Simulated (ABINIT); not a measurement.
# Pd (Fm-3m) in ABINIT: settings compared

The runs below take Pd through equation of state, band structure, with RPBE, AM05, LDA.

Program: ABINIT 10.8.3 (patched build). These are calculated values, not measurements. Logs are shortened: lines on timing, memory, paths and dates and some standing lists are left out, and cuts for length are marked. The log counts tension as positive stress, the text compression.

## Step 1: The crystal as given

It takes space group Fm-3m (No. 225, cubic). Conventional cell: a = 3.893 Å, b = 3.893 Å, c = 3.893 Å, α = 90.00°, β = 90.00°, γ = 90.00°. Pd (site symmetry m-3m) has 12 Pd at 2.75 Å as nearest neighbours.

## Step 2: Equation of state, RPBE

run.abi reads:

```
# Datasets: one volume each
ndtset 7
getwfk -1
scalecart1 3*0.9795861087
scalecart2 3*0.9864848297
scalecart3 3*0.9932883884
scalecart4 3*1.0000000000
scalecart5 3*1.0066227096
scalecart6 3*1.0131594038
scalecart7 3*1.0196128224

# Pseudopotentials
pp_dirpath "./"
pseudos "Pd.GGA_PBE-JTH.xml"

# Structure
acell 3*1.0 Angstrom
rprim
     0.0000000000     1.9465000000     1.9465000000
     1.9465000000     0.0000000000     1.9465000000
     1.9465000000     1.9465000000     0.0000000000
ntypat 1
znucl 46
natom 1
typat 1
xred
     0.0000000000     0.0000000000     0.0000000000

# Plane-wave basis
ecut 23.0
pawecutdg 45.0

# k points
kptopt 1
ngkpt 12 12 12
nshiftk 1
shiftk 0.0 0.0 0.0

# Exchange and correlation
ixc 15

# Bands and occupations
nband 13
occopt 3
tsmear 0.00183747

# SCF cycle
nstep 100
tolvrs 1.0e-9

# Output
iomode 3
prtwf 1
prtden 0
prteig 0
prtebands 0
enunit 1
```

Potentials or basis: JTH PAW PBE v2.0.

Started as:

```
> abinit run.abi > log 2>&1
```

run.abo:

```text
.Version 10.8.3 of ABINIT
 DATASET    1 : space group Fm -3 m (#225); Bravais cF (face-center cubic)
================================================================================
 Values of the parameters that define the memory need for DATASET  1.
     intxc =       0    ionmov =       0      iscf =      17    lmnmax =      18
     lnmax =       6     mgfft =      24  mpssoang =       3    mqgrid =    3001
     natom =       1  nloc_mem =       2    nspden =       1   nspinor =       1
    nsppol =       1      nsym =      48    n1xccc =       1    ntypat =       1
    occopt =       3   xclevel =       2
       mpw =         516          nfft =       13824          nkpt =          72
 PAW method is used; the additional fine FFT grid is defined by:
   mgfftf=        32    nfftf =     32768
================================================================================
================================================================================
[... 71 lines left out ...]
 DATASET    7 : space group Fm -3 m (#225); Bravais cF (face-center cubic)
================================================================================
 Values of the parameters that define the memory need for DATASET  7.
     intxc =       0    ionmov =       0      iscf =      17    lmnmax =      18
     lnmax =       6     mgfft =      24  mpssoang =       3    mqgrid =    3001
     natom =       1  nloc_mem =       2    nspden =       1   nspinor =       1
    nsppol =       1      nsym =      48    n1xccc =       1    ntypat =       1
    occopt =       3   xclevel =       2
       mpw =         564          nfft =       13824          nkpt =          72
 PAW method is used; the additional fine FFT grid is defined by:
   mgfftf=        36    nfftf =     46656
================================================================================
================================================================================

--------------------------------------------------------------------------------
------------- Echo of variables that govern the present computation ------------
--------------------------------------------------------------------------------
 -outvars: echo values of preprocessed input variables --------
            acell      1.8897261259E+00  1.8897261259E+00  1.8897261259E+00 Bohr
              amu      1.06420000E+02
             ecut      2.30000000E+01 Hartree
           enunit           1
           getwfk          -1
                       outvar_i_n : Printing only first  50 k-points.
              ixc          15
           jdtset        1    2    3    4    5    6    7
                       outvar_i_n : Printing only first  50 k-points.
         kptrlatt       12    0    0      0   12    0      0    0   12
          kptrlen1     6.11493911E+01
          kptrlen2     6.15800348E+01
          kptrlen3     6.20047382E+01
          kptrlen4     6.24237018E+01
          kptrlen5     6.28371158E+01
          kptrlen6     6.32451605E+01
          kptrlen7     6.36480068E+01
[... 55 lines left out ...]
 chkinp: Checking input parameters for consistency, jdtset=   2.
[... 40 lines left out ...]
 getcut: wavevector=  0.0000  0.0000  0.0000  ngfft=  32  32  32
         ecut(hartree)=     45.000   => boxcut(ratio)=   2.07954

--- Pseudopotential description ------------------------------------------------
- pspini: atom type   1  psp file is ./Pd.GGA_PBE-JTH.xml
 Pseudopotential format is: paw10
 basis_size (lnmax)=  6 (lmn_size= 18), orbitals=   0   0   1   1   2   2
 Spheres core radius: rc_sph= 2.51164926
 Shapefunction is SIN type: shapef(r)=[sin(pi*r/rshp)/(pi*r/rshp)]**2
 Radius for shape functions =  2.51164926
 Compensation charge density is not taken into account in XC energy/potential

   8.19652814E+02                                ecore*ucvol(ha*bohr**3)
--------------------------------------------------------------------------------

[... 1121 lines left out ...]
 getcut: wavevector=  0.0000  0.0000  0.0000  ngfft=  36  36  36
         ecut(hartree)=     45.000   => boxcut(ratio)=   2.24764

 getcut : COMMENT -
  Note that boxcut > 2.2 ; recall that boxcut=Gcut(box)/Gcut(sphere) = 2
  is sufficient for exact treatment of convolution.
  Such a large boxcut is a waste : you could raise ecut
  e.g. ecut=   56.833923 Hartrees makes boxcut=2

--------------------------------------------------------------------------------

-inwffil : will read wavefunctions from disk file runo_DS6_WFK.nc

================================================================================
[... 154 lines left out ...]
-Cartesian components of stress tensor (GPa)         [Pressure=  8.0554E-01 GPa]
- sigma(1 1)= -8.05542071E-01  sigma(3 2)=  0.00000000E+00
- sigma(2 2)= -8.05542071E-01  sigma(3 1)=  0.00000000E+00
- sigma(3 3)= -8.05542071E-01  sigma(2 1)=  0.00000000E+00

== END DATASET(S) ==============================================================
================================================================================

 -outvars: echo values of variables after computation  --------
            acell      1.8897261259E+00  1.8897261259E+00  1.8897261259E+00 Bohr
           etotal1    -1.2871678414E+02
           etotal2    -1.2871837238E+02
           etotal3    -1.2871959897E+02
           etotal4    -1.2872051803E+02
           etotal5    -1.2872115951E+02
           etotal6    -1.2872155015E+02
           etotal7    -1.2872169893E+02
            fcart1    -0.0000000000E+00 -0.0000000000E+00 -0.0000000000E+00
            fcart2    -0.0000000000E+00 -0.0000000000E+00 -0.0000000000E+00
            fcart3    -0.0000000000E+00 -0.0000000000E+00 -0.0000000000E+00
            fcart4    -0.0000000000E+00 -0.0000000000E+00 -0.0000000000E+00
            fcart5    -0.0000000000E+00 -0.0000000000E+00 -0.0000000000E+00
            fcart6    -0.0000000000E+00 -0.0000000000E+00 -0.0000000000E+00
            fcart7    -0.0000000000E+00 -0.0000000000E+00 -0.0000000000E+00
            rprim1     0.0000000000E+00  1.9067643606E+00  1.9067643606E+00
                       1.9067643606E+00  0.0000000000E+00  1.9067643606E+00
                       1.9067643606E+00  1.9067643606E+00  0.0000000000E+00
[... 17 lines left out ...]
                       1.9846763588E+00  1.9846763588E+00  0.0000000000E+00
           strten1    -8.9296146786E-04 -8.9296146786E-04 -8.9296146786E-04
                       0.0000000000E+00  0.0000000000E+00  0.0000000000E+00
           strten2    -6.9893866587E-04 -6.9893866587E-04 -6.9893866587E-04
                       0.0000000000E+00  0.0000000000E+00  0.0000000000E+00
           strten3    -5.3085191830E-04 -5.3085191830E-04 -5.3085191830E-04
                       0.0000000000E+00  0.0000000000E+00  0.0000000000E+00
           strten4    -3.8717863312E-04 -3.8717863312E-04 -3.8717863312E-04
                       0.0000000000E+00  0.0000000000E+00  0.0000000000E+00
           strten5    -2.5285650279E-04 -2.5285650279E-04 -2.5285650279E-04
                       0.0000000000E+00  0.0000000000E+00  0.0000000000E+00
           strten6    -1.3581482860E-04 -1.3581482860E-04 -1.3581482860E-04
                       0.0000000000E+00  0.0000000000E+00  0.0000000000E+00
           strten7    -2.7379818478E-05 -2.7379818478E-05 -2.7379818478E-05
                       0.0000000000E+00  0.0000000000E+00  0.0000000000E+00
 Calculation completed.
```

Run time: 2.9 min. Hardware: 1 thread of Arm Neoverse V2, shared host; peak memory 0.16 GiB.

What came out:

| Quantity | Value |
| --- | --- |
| Equilibrium volume | 15.71 Å³/atom (rough: see the caveat) |
| Bulk modulus | 158 GPa (rough) |

Energy against volume, from the lowest point:
| volume (Å³/atom) | energy (meV/atom) |
| --- | --- |
| 13.865 | 133.74 |
| 14.160 | 90.52 |
| 14.455 | 57.14 |
| 14.750 | 32.13 |
| 15.045 | 14.68 |
| 15.340 | 4.05 |
| 15.635 | 0.00 |

Caveat: pressures at fixed basis lie under the slope of the energies; the minimum lies near or beyond the end of the volumes run; the PAW data sets were made with another functional, which shifts forces and pressure a little.

## Step 3: Band structure, AM05

run.abi reads:

```
# Datasets: ground state, then fixed potential
ndtset 2

# Pseudopotentials
pp_dirpath "./"
pseudos "Pd.GGA_PBE-JTH.xml"

# Structure
acell 3*1.0 Angstrom
rprim
     0.0000000000     1.9465000000     1.9465000000
     1.9465000000     0.0000000000     1.9465000000
     1.9465000000     1.9465000000     0.0000000000
ntypat 1
znucl 46
natom 1
typat 1
xred
     0.0000000000     0.0000000000     0.0000000000

# Plane-wave basis
ecut 625.861884 eV
pawecutdg 45.0

# Exchange and correlation
ixc -120135

# Bands and occupations
occopt 3
tsmear 0.05 eV

# SCF cycle
nstep 100

# Output
iomode 3
prtwf 0
prteig 0
prtebands 0
prtden1 1
prtvha1 1
prtvclmb1 1
prtpot1 1

# Dataset 1
kptopt1 1
ngkpt1 12 12 12
nshiftk1 1
shiftk1 0.0 0.0 0.0
nband1 13
tolvrs1 1.0e-9

# Dataset 2: bands along G-X-W-K-G-L-U-W-L-K
iscf2 -2
getden2 1
nband2 17
nbdbuf2 2
tolwfr2 1.0e-12
kptopt2 -9
ndivsm2 8
prteig2 1
kptbounds2
     0.0000000000     0.0000000000     0.0000000000
     0.5000000000     0.0000000000     0.5000000000
     0.5000000000     0.2500000000     0.7500000000
     0.3750000000     0.3750000000     0.7500000000
     0.0000000000     0.0000000000     0.0000000000
     0.5000000000     0.5000000000     0.5000000000
     0.6250000000     0.2500000000     0.6250000000
     0.5000000000     0.2500000000     0.7500000000
     0.5000000000     0.5000000000     0.5000000000
     0.3750000000     0.3750000000     0.7500000000
```

Potentials or basis: JTH PAW PBE v2.0.

Started as:

```
> abinit run.abi > log 2>&1
```

Run time: 59 s. Hardware: 1 thread of Arm Neoverse V2, shared host; peak memory 0.12 GiB.

It converged, with:

```yaml
Free_energy: -3504.0144 eV
Pressure: -3.9 GPa
Band_gap_on_the_k_mesh: none (metal or under the smearing width)
Valence_electrons_inside_the_program's_atomic_spheres: Pd 16.91 (radii [1.3291] Å)
```

Levels at the corners of the path, in eV from the Fermi level:
| point | band 5 | band 6 | band 7 | band 8 | band 9 | band 10 | band 11 | band 12 | band 13 | band 14 |
| --- | --- | --- | --- | --- | --- | --- | --- | --- | --- | --- |
| Γ | -7.25 | -2.84 | -2.84 | -2.84 | -1.20 | -1.20 | 17.06 | 21.88 | 21.88 | 21.88 |
| X | -5.42 | -5.13 | -0.02 | 0.31 | 0.31 | 3.31 | 10.66 | 13.15 | 13.15 | 21.22 |
| W | -4.34 | -3.39 | -3.39 | -1.30 | 0.31 | 8.87 | 8.87 | 10.28 | 11.54 | 25.63 |
| K | -4.75 | -4.16 | -1.97 | -0.93 | -0.15 | 7.08 | 8.04 | 10.73 | 15.86 | 20.23 |
| Γ | -7.25 | -2.84 | -2.84 | -2.84 | -1.20 | -1.20 | 17.06 | 21.88 | 21.88 | 21.88 |
| L | -5.34 | -2.88 | -2.88 | 0.00 | 0.00 | 0.97 | 7.26 | 16.41 | 21.04 | 21.04 |
| U | -4.75 | -4.16 | -1.97 | -0.93 | -0.15 | 7.08 | 8.04 | 10.73 | 15.86 | 20.23 |
| W | -4.34 | -3.39 | -3.39 | -1.30 | 0.31 | 8.87 | 8.87 | 10.28 | 11.54 | 25.63 |
| L | -5.34 | -2.88 | -2.88 | 0.00 | 0.00 | 0.97 | 7.26 | 16.41 | 21.04 | 21.04 |
| K | -4.75 | -4.16 | -1.97 | -0.93 | -0.15 | 7.08 | 8.04 | 10.73 | 15.86 | 20.23 |

Caveat: the PAW data sets were made with another functional, which shifts forces and pressure a little.

## Step 4: Equation of state, LDA

run.abi reads:

```
ndtset 7
getwfk -1
scalecart1 3*0.9795861087
scalecart2 3*0.9864848297
scalecart3 3*0.9932883884
scalecart4 3*1.0000000000
scalecart5 3*1.0066227096
scalecart6 3*1.0131594038
scalecart7 3*1.0196128224

pp_dirpath "./"
pseudos "Pd.hgh"

acell 3*1.0 Angstrom
rprim
     0.0000000000     1.9465000000     1.9465000000
     1.9465000000     0.0000000000     1.9465000000
     1.9465000000     1.9465000000     0.0000000000
ntypat 1
znucl 46
natom 1
typat 1
xred
     0.0000000000     0.0000000000     0.0000000000

ecut 19.0

kptopt 1
ngkpt 12 12 12
nshiftk 1
shiftk 0.0 0.0 0.0

ixc 7

nband 9
occopt 3
tsmear 0.05 eV

nstep 100
tolvrs 1.0e-10

iomode 3
prtwf 1
prtden 0
prteig 0
prtebands 0
enunit 2
```

Potentials or basis: HGH LDA.

Started as:

```
> abinit run.abi > log 2>&1
```

Wall time 32 s (1 thread of Arm Neoverse V2, shared host); peak memory 0.11 GiB.

Results (log left out):

- Equilibrium volume: 14.63 Å³/atom (rough: see the caveat)
- Bulk modulus: 220 GPa (rough)

Energy against volume, from the lowest point:
| volume (Å³/atom) | energy (meV/atom) |
| --- | --- |
| 13.865 | 33.15 |
| 14.160 | 2.46 |
| 14.455 | 5.98 |
| 14.750 | 0.00 |
| 15.045 | 11.58 |
| 15.340 | 11.52 |
| 15.635 | 43.01 |

Caveat: the cutoff is too short for stress, so the log's stress isn't used; pressures at fixed basis lie under the slope of the energies; the fit is doubtful: noisy points or a state that changes with volume; HGH potentials are hard and often keep d shells in the core, so these values are rough.
